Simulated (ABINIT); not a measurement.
# YbSi2 (P6/mmm) in ABINIT: single point with PBEsol

Aim: the single point of YbSi2 with PBEsol.

Program: ABINIT 10.8.3 (patched build). These are calculated values, not measurements. Logs are shortened: lines on timing, memory, paths and dates and some standing lists are left out, and cuts for length are marked. The log counts tension as positive stress, the text compression.

## Step 1: The crystal as given

The structure is hexagonal, space group P6/mmm (No. 191). Conventional cell: a = 3.771 Å, b = 3.771 Å, c = 4.098 Å, α = 90.00°, β = 90.00°, γ = 120.00°. Yb (site symmetry 6/mmm) is surrounded by 12 Si at 2.99 Å. Si (site symmetry -6m2) is surrounded by 3 Si at 2.18 Å.

## Step 2: Single point, PBEsol, collinear spin, ferromagnetic start

Input file run.abi:

```
# Pseudopotentials
pp_dirpath "./"
pseudos "Yb.GGA_PBE-JTH.xml, Si.GGA_PBE-JTH.xml"

# Structure
acell 7.126157216 7.126157216 7.7440976587
rprim
     1.0000000000     0.0000000000     0.0000000000
    -0.5000000000     0.8660254038     0.0000000000
     0.0000000000     0.0000000000     1.0000000000
ntypat 2
znucl 70 14
natom 3
typat 1 2 2
xred
     0.0000000000     0.0000000000     0.0000000000
     0.6666666667     0.3333333333     0.5000000000
     0.3333333333     0.6666666667     0.5000000000

# Plane-wave basis
ecut 25.0
pawecutdg 47.0

# k points
kptopt 1
ngkpt 6 6 5
nshiftk 1
shiftk 0.0 0.0 0.0

# Exchange and correlation
ixc -116133

# Bands and occupations
nband 24
occopt 3
tsmear 0.05 eV

# Spin
nsppol 2
spinat
     0.0000000000     0.0000000000     1.0000000000
     0.0000000000     0.0000000000     0.0000000000
     0.0000000000     0.0000000000     0.0000000000

# SCF cycle
nstep 100
tolvrs 1.0e-9

# Output
iomode 3
prtwf 0
prtden 0
prteig 0
prtebands 0
enunit 2
```

Potentials or basis: JTH PAW PBE v2.0.

Command:

```console
$ abinit run.abi > log 2>&1
```

run.abo:

```text
.Version 10.8.3 of ABINIT
 Symmetries : space group P6/m m m (#191); Bravais hP (primitive hexag.)
================================================================================
 Values of the parameters that define the memory need of the present run
     intxc =       0    ionmov =       0      iscf =      17    lmnmax =      32
     lnmax =       8     mgfft =      36  mpssoang =       4    mqgrid =    3001
     natom =       3  nloc_mem =       2    nspden =       2   nspinor =       1
    nsppol =       2      nsym =      24    n1xccc =       1    ntypat =       2
    occopt =       3   xclevel =       2
       mpw =        2064          nfft =       46656          nkpt =          21
 PAW method is used; the additional fine FFT grid is defined by:
   mgfftf=        48    nfftf =     97200
================================================================================
================================================================================

--------------------------------------------------------------------------------
------------- Echo of variables that govern the present computation ------------
--------------------------------------------------------------------------------
 -outvars: echo values of preprocessed input variables --------
            acell      7.1261572160E+00  7.1261572160E+00  7.7440976587E+00 Bohr
              amu      1.73040000E+02  2.80855000E+01
             ecut      2.50000000E+01 Hartree
           enunit           2
              ixc     -116133
         kptrlatt        6    0    0      0    6    0      0    0    5
          kptrlen      3.87204883E+01
            natom           3
            nband          24
            ngfft          36      36      36
          ngfftdg          45      45      48
             nkpt          21
           nspden           2
           nsppol           2
            nstep         100
             nsym          24
           ntypat           2
           occopt           3
        pawecutdg      4.70000000E+01 Hartree
         pawxcdev           0
           prtden           0
        prtebands           0
           prteig           0
            prtwf           0
            rprim      1.0000000000E+00  0.0000000000E+00  0.0000000000E+00
                      -5.0000000000E-01  8.6602540380E-01  0.0000000000E+00
                       0.0000000000E+00  0.0000000000E+00  1.0000000000E+00
          spgroup         191
           spinat      0.0000000000E+00  0.0000000000E+00  1.0000000000E+00
                       0.0000000000E+00  0.0000000000E+00  0.0000000000E+00
                       0.0000000000E+00  0.0000000000E+00  0.0000000000E+00
           tolvrs      1.00000000E-09
           tsmear      1.83746611E-03 Hartree
            typat      1  2  2
           useylm           1
           xangst      0.0000000000E+00  0.0000000000E+00  0.0000000000E+00
                       1.8854999987E+00  1.0885939318E+00  2.0489999986E+00
                       2.6922767350E-16  2.1771878637E+00  2.0489999986E+00
            xcart      0.0000000000E+00  0.0000000000E+00  0.0000000000E+00
                       3.5630786080E+00  2.0571443935E+00  3.8720488294E+00
                       5.0876656843E-16  4.1142887870E+00  3.8720488294E+00
             xred      0.0000000000E+00  0.0000000000E+00  0.0000000000E+00
                       6.6666666667E-01  3.3333333333E-01  5.0000000000E-01
                       3.3333333333E-01  6.6666666667E-01  5.0000000000E-01
            znucl       70.00000   14.00000

================================================================================

 chkinp: Checking input parameters for consistency.

================================================================================
== DATASET  1 ==================================================================

--- !DatasetInfo
iteration_state: {dtset: 1, }
dimensions: {natom: 3, nkpt: 21, mband: 24, nsppol: 2, nspinor: 1, nspden: 2, mpw: 2064, }
cutoff_energies: {ecut:  25.0, pawecutdg:  47.0, }
electrons: {nelect:   3.20000000E+01, charge:   0.00000000E+00, occopt:   3.00000000E+00, tsmear:   1.83746611E-03, }
meta: {optdriver: 0, ionmov: 0, optcell: 0, iscf: 17, paral_kgb: 0, }
...

 Real(R)+Recip(G) space primitive vectors, cartesian coordinates (Bohr,Bohr^-1):
 R(1)=  7.1261572  0.0000000  0.0000000  G(1)=  0.1403281  0.0810185  0.0000000
[... 148 lines left out ...]
 reduced coordinates (array xred) for    3 atoms
       0.000000000000      0.000000000000      0.000000000000
       0.666666666667      0.333333333333      0.500000000000
       0.333333333333      0.666666666667      0.500000000000
 rms dE/dt=  1.1494E-27; max dE/dt=  2.1541E-27; dE/dt below (all hartree)
    1       0.000000000000      0.000000000000      0.000000000000
    2      -0.000000000000      0.000000000000      0.000000000000
    3       0.000000000000      0.000000000000      0.000000000000

 cartesian coordinates (angstrom) at end:
    1      0.00000000000000     0.00000000000000     0.00000000000000
    2      1.88549999873044     1.08859393184362     2.04899999860559
    3      0.00000000000000     2.17718786368724     2.04899999860559

 cartesian forces (hartree/bohr) at end:
    1     -0.00000000000000    -0.00000000000000    -0.00000000000000
    2      0.00000000000000     0.00000000000000    -0.00000000000000
    3     -0.00000000000000    -0.00000000000000    -0.00000000000000
 frms,max,avg= 1.8549027E-28 3.5266350E-28   0.000E+00  0.000E+00  0.000E+00 h/b

 cartesian forces (eV/Angstrom) at end:
    1     -0.00000000000000    -0.00000000000000    -0.00000000000000
    2      0.00000000000000     0.00000000000000    -0.00000000000000
    3     -0.00000000000000    -0.00000000000000    -0.00000000000000
 frms,max,avg= 9.5382932E-27 1.8134686E-26   0.000E+00  0.000E+00  0.000E+00 e/A
 length scales=  7.126157216000  7.126157216000  7.744097658700 bohr
              =  3.770999997461  3.770999997461  4.097999997211 angstroms
 Fermi (or HOMO) energy (hartree) =   0.26141   Average Vxc (hartree)=  -0.41025
 Magnetization (Bohr magneton)=  4.64856042E-07
 Total spin up =  1.60000002E+01   Total spin down =  1.59999998E+01
 Eigenvalues (hartree) for nkpt=  21  k points, SPIN UP:
 kpt#   1, nband= 24, wtk=  0.00556, kpt=  0.0000  0.0000  0.0000 (reduced coord)
  -1.63836   -0.62384   -0.61384   -0.61384   -0.22486    0.14501    0.14501    0.14637
   0.19957    0.22796    0.22948    0.22948    0.23383    0.23383    0.24188    0.24266
   0.30372    0.32651    0.32651    0.40699    0.40699    0.43161    0.43608    0.43608
      occupation numbers for kpt#   1
   1.00000    1.00000    1.00000    1.00000    1.00000    1.00000    1.00000    1.00000
   1.00000    1.00000    1.00000    1.00000    1.00000    1.00000    0.99998    0.99996
   0.00000    0.00000    0.00000    0.00000    0.00000    0.00000    0.00000    0.00000
 prteigrs : prtvol=0 or 1, do not print more k-points.

 Eigenvalues (hartree) for nkpt=  21  k points, SPIN DOWN:
 kpt#   1, nband= 24, wtk=  0.00556, kpt=  0.0000  0.0000  0.0000 (reduced coord)
  -1.63836   -0.62384   -0.61384   -0.61384   -0.22486    0.14501    0.14501    0.14637
   0.19957    0.22796    0.22948    0.22948    0.23383    0.23383    0.24188    0.24266
   0.30372    0.32651    0.32651    0.40699    0.40699    0.43161    0.43608    0.43608
      occupation numbers for kpt#   1
   1.00000    1.00000    1.00000    1.00000    1.00000    1.00000    1.00000    1.00000
   1.00000    1.00000    1.00000    1.00000    1.00000    1.00000    0.99998    0.99996
   0.00000    0.00000    0.00000    0.00000    0.00000    0.00000    0.00000    0.00000
 prteigrs : prtvol=0 or 1, do not print more k-points.

 Fermi (or HOMO) energy (eV) =   7.11341   Average Vxc (eV)= -11.16359
 Eigenvalues (   eV  ) for nkpt=  21  k points, SPIN UP:
 kpt#   1, nband= 24, wtk=  0.00556, kpt=  0.0000  0.0000  0.0000 (reduced coord)
 -44.58202  -16.97559  -16.70349  -16.70349   -6.11879    3.94604    3.94604    3.98301
   5.43071    6.20313    6.24445    6.24445    6.36278    6.36278    6.58201    6.60322
   8.26458    8.88472    8.88472   11.07475   11.07475   11.74474   11.86630   11.86630
 prteigrs : prtvol=0 or 1, do not print more k-points.

 Eigenvalues (   eV  ) for nkpt=  21  k points, SPIN DOWN:
 kpt#   1, nband= 24, wtk=  0.00556, kpt=  0.0000  0.0000  0.0000 (reduced coord)
 -44.58202  -16.97559  -16.70349  -16.70349   -6.11879    3.94604    3.94604    3.98301
   5.43070    6.20313    6.24445    6.24445    6.36277    6.36277    6.58201    6.60322
   8.26459    8.88472    8.88472   11.07475   11.07475   11.74475   11.86629   11.86629
 prteigrs : prtvol=0 or 1, do not print more k-points.

--- !EnergyTerms
iteration_state     : {dtset: 1, }
comment             : Components of total free energy in Hartree
kinetic             :  1.42748233600477E+01
hartree             :  7.02875109375153E+01
xc                  : -9.65241274263873E+00
Ewald energy        : -1.44682069833617E+02
psp_core            :  9.79945927321038E+00
local_psp           : -1.46524300907937E+02
PAW spherical_terms : -4.93939148962037E+01
internal            : -2.55890904809623E+02
'-kT*entropy'       : -6.24198467393716E-04
total_energy        : -2.55891529008090E+02
total_energy_eV     : -6.96316323291379E+03
...

--- !EnergyTermsDC
iteration_state     : {dtset: 1, }
comment             : '"Double-counting" decomposition of free energy'
band_energy         : -3.16424287991844E+00
Ewald energy        : -1.44682069833617E+02
psp_core            :  9.79945927321038E+00
xc_dc               : -7.00870012951894E+01
PAW spherical_terms : -4.77570454560725E+01
internal            : -2.55890900191587E+02
'-kT*entropy'       : -6.24198467393716E-04
total_energy_dc     : -2.55891524390054E+02
total_energy_dc_eV  : -6.96316310725063E+03
...

--- !EnergyTermsWithPAWCore
iteration_state     : {dtset: 1, }
comment             : 'Components of total free energy, including PAW core contributions'
Total energy        : -1.46346030545688E+04
Total energy DC     : -1.46346030499508E+04
Total energy (eV)   : -3.98227836274485E+05
Total energy DC (eV): -3.98227836148822E+05
...

 Cartesian components of stress tensor (hartree/bohr^3)
  sigma(1 1)= -6.84371638E-04  sigma(3 2)=  0.00000000E+00
  sigma(2 2)= -6.84371639E-04  sigma(3 1)=  0.00000000E+00
  sigma(3 3)=  1.04222698E-04  sigma(2 1)=  0.00000000E+00

-Cartesian components of stress tensor (GPa)         [Pressure=  1.2401E+01 GPa]
- sigma(1 1)= -2.01349087E+01  sigma(3 2)=  0.00000000E+00
- sigma(2 2)= -2.01349088E+01  sigma(3 1)=  0.00000000E+00
- sigma(3 3)=  3.06633764E+00  sigma(2 1)=  0.00000000E+00

== END DATASET(S) ==============================================================
================================================================================

 -outvars: echo values of variables after computation  --------
            acell      7.1261572160E+00  7.1261572160E+00  7.7440976587E+00 Bohr
           etotal     -2.5589152439E+02
            fcart     -2.5190249963E-29 -1.4543597597E-29 -0.0000000000E+00
                       3.5266349948E-28  2.0361036635E-28 -0.0000000000E+00
                      -3.2747324951E-28 -1.8906676876E-28 -0.0000000000E+00
            rprim      1.0000000000E+00  0.0000000000E+00  0.0000000000E+00
                      -5.0000000000E-01  8.6602540380E-01  0.0000000000E+00
                       0.0000000000E+00  0.0000000000E+00  1.0000000000E+00
           strten     -6.8437163789E-04 -6.8437163890E-04  1.0422269793E-04
                       0.0000000000E+00  0.0000000000E+00  0.0000000000E+00
           xangst      0.0000000000E+00  0.0000000000E+00  0.0000000000E+00
                       1.8854999987E+00  1.0885939318E+00  2.0489999986E+00
                       2.6922767350E-16  2.1771878637E+00  2.0489999986E+00
             xred      0.0000000000E+00  0.0000000000E+00  0.0000000000E+00
                       6.6666666667E-01  3.3333333333E-01  5.0000000000E-01
                       3.3333333333E-01  6.6666666667E-01  5.0000000000E-01
 Calculation completed.
```

Run time: 4.7 min. Hardware: 1 thread of Arm Neoverse V2, shared host; peak memory 0.21 GiB.

Results:

| Item | Value |
| --- | --- |
| Free energy | -6963.1631 eV |
| Pressure | 12.4 GPa |
| Band gap on the k mesh | none (metal or under the smearing width) |
| Net moment | 0.00 μB per cell |
| Valence electrons inside the program's atomic spheres | Yb 21.96; Si 1.67 |

Caveat: small starting moments can end in a higher magnetic state in this program; the PAW data sets were made with another functional, which shifts forces and pressure a little; spin-orbit coupling is left out, which moves the levels of the heavy elements; without U or exact exchange the f levels are misplaced, which can close gaps and shift moments and volumes.
